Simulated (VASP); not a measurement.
# Au: a run that fails (relaxation of the atoms)

Au, P1 (no. 1), 6 atoms in the cell. PBE, relaxation of the atoms; PAW potentials Au (PBE set).

INCAR:
```
SYSTEM = Au
  PREC = Normal
  ENCUT = 300
  EDIFF = 1E-6
  ISMEAR = 1
  SIGMA = 0.1
  LREAL = .FALSE.
  LASPH = .TRUE.
  NELM = 60
  ALGO = Normal
  LWAVE = .FALSE.
  LCHARG = .FALSE.
  IBRION = 3
  NSW = 30
  ISIF = 2
  EDIFFG = -0.02
  POTIM = 5.0
  KPAR = 8
  SMASS = 0.4
```

KPOINTS:
```
k-points
0
Gamma
  9 5 3
```

POSCAR:
```
Au
1.0
    0.0000000000      2.0350000000      2.0350000000
    4.0700000000      0.0000000000      4.0700000000
    6.1050000000      6.1050000000      0.0000000000
Au
6
Direct
    0.0010610000      0.0025030000      0.0047840000
    0.0325260000     -0.0112560000      0.3285790000
    0.0125710000     -0.0026710000      0.6648850000
   -0.0078840000      0.5106570000     -0.0012360000
   -0.0111110000      0.4947570000      0.3310020000
   -0.0271630000      0.5060120000      0.6719860000
```

Commands:
```
cat potpaw_PBE.64/Au/POTCAR > POTCAR
mpirun -np 8 vasp_std > vasp.out
```

OSZICAR:
```
N       E                     dE             d eps       ncg     rms          rms(c)
DAV:   1     0.320047346576E+03    0.32005E+03   -0.24712E+04  5432   0.105E+03
DAV:   2    -0.124429108209E+02   -0.33249E+03   -0.31573E+03  5827   0.276E+02
DAV:   3    -0.206303385575E+02   -0.81874E+01   -0.80677E+01  5913   0.432E+01
DAV:   4    -0.207077746499E+02   -0.77436E-01   -0.77392E-01  5626   0.430E+00
DAV:   5    -0.207089108756E+02   -0.11362E-02   -0.11358E-02  6001   0.487E-01    0.239E+01
DAV:   6    -0.192530475618E+02    0.14559E+01   -0.36595E+00  5521   0.119E+01    0.152E+01
DAV:   7    -0.191410610385E+02    0.11199E+00   -0.63587E-01  5661   0.476E+00    0.478E+00
[... 27 lines left out ...]
DAV:   9     0.210262141353E+03   -0.71017E-05   -0.35310E-04  6057   0.135E-01    0.150E-01
DAV:  10     0.210262127218E+03   -0.14135E-04   -0.57519E-05  5993   0.528E-02    0.494E-02
DAV:  11     0.210262124979E+03   -0.22388E-05   -0.79942E-06  5787   0.161E-02    0.116E-02
DAV:  12     0.210262124218E+03   -0.76086E-06   -0.10004E-06  3969   0.614E-03
   3 F= 0.21026212E+03 E0= 0.21026238E+03  d E =0.217779E+03
       N       E                     dE             d eps       ncg     rms          rms(c)
```

VASP's last message:
```
internal error in: us.F at line: 1398 internal ERROR SETYLM_AUG: -19 -30 5 5 -20 1 -31
```

## What went wrong?

Cause: ionic step far too long.

Changes that mend it:
```
- IBRION = 3
- POTIM = 5.0
- SMASS = 0.4
+ IBRION = 2
+ POTIM = 0.5
```

The faulty run was also given a lower NELM and NSW, to keep it short.

Time and hardware: 3 timed runs behind this (inputs of 6 atoms; 1 unconverged or failed) lasted 30 s to 23 min of wall time each, on 8 MPI ranks of AMD EPYC 7R13 (Zen 3). Among them: PBE relaxation, 23 min. The hosts were shared with other jobs.
